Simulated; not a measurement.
NaHO, space group P4/nmm, a calculation of the elastic constants

Program: the DFT code, driven from Python.

Notebook, run cell by cell (the value of a cell's last expression is shown):

**Cell 1**
```python
from dataclasses import replace

import dft as az
import numpy as np
```

**Cell 2**
```python
structure = (
    az.Lattice.of((4.410347, 0.0, 0.0), (0.0, 4.410347, 0.0), (0.0, 0.0, 3.215393))
    .atom('Na', (0.0, 0.0, 0.0))
    .atom('Na', (0.5, 0.5, 0.0))
    .atom('H', (0.0, 0.5, 0.535676))
    .atom('H', (0.5, 0.0, 0.464324))
    .atom('O', (0.0, 0.5, 0.235236))
    .atom('O', (0.5, 0.0, 0.764764))
)
```

**Cell 3**
```python
calculation = (
    structure.calculation()
    .occupations('cold', width=20 * az.meV)
    .functional(az.Functional.PBESOL)
    .kpoints(5, 5, 7)
)
# relax, then strain
rest = calculation.relax(cell=True).run(threads=1, backend='cpu').lattice
relaxed = az.Crystal(lattice=az.Lattice.of(rest.cell_ang))
for site in rest.sites:
    relaxed = relaxed.atom(site.symbol, site.position_frac)
calculation = replace(calculation, crystal=relaxed)
print('relaxed volume {:.3f} A^3'.format(abs(np.linalg.det(rest.cell_ang))))
out = calculation.elastic('relaxed-ion').run(threads=1, backend='cpu')
elastic = out.elastic

C = np.asarray(elastic.c_gpa)
for i in range(6):
    for j in range(i, 6):
        if abs(C[i, j]) > 0.05:
            print(f'C{i + 1}{j + 1} = {C[i, j]:.1f} GPa')
print('smallest eigenvalue of C:', round(elastic.stability.min_eigenvalue_gpa, 1), 'GPa; stable:', elastic.stability.stable)
# averaged moduli need a positive definite tensor
if elastic.stability.min_eigenvalue_gpa > 0:
    for name, value in elastic.moduli.to_plain().items():
        print(f'{name:14s} {value:9.3f}')
```
Output:
```text
DeckWarning: basis.ecutwfc = 420 eV, auto-derived from the records' recommended cutoffs: set by Na (normal level)
relaxed volume 62.927 A^3
C11 = 53.2 GPa
C12 = 54.2 GPa
C13 = 7.8 GPa
C22 = 53.2 GPa
C23 = 7.8 GPa
C33 = 14.4 GPa
C44 = 11.3 GPa
C55 = 11.3 GPa
C66 = 33.8 GPa
smallest eigenvalue of C: -1.0 GPa; stable: False
```

Caveats:
- This cell is a computed structure, which may not be the phase found in nature.
- Warnings are shown shortened and without file and line.
- The constants belong to the cell that was strained; where it wasn't relaxed first it may be under stress.
- Hardware and time: 3 min on 1 thread of Arm Neoverse V2, on a shared host, peak memory 0.45 GiB.

(A comment or docstring line of the script was reworded after the run, the code is as it ran; lines on the test bed's own set-up are left out of the output.)
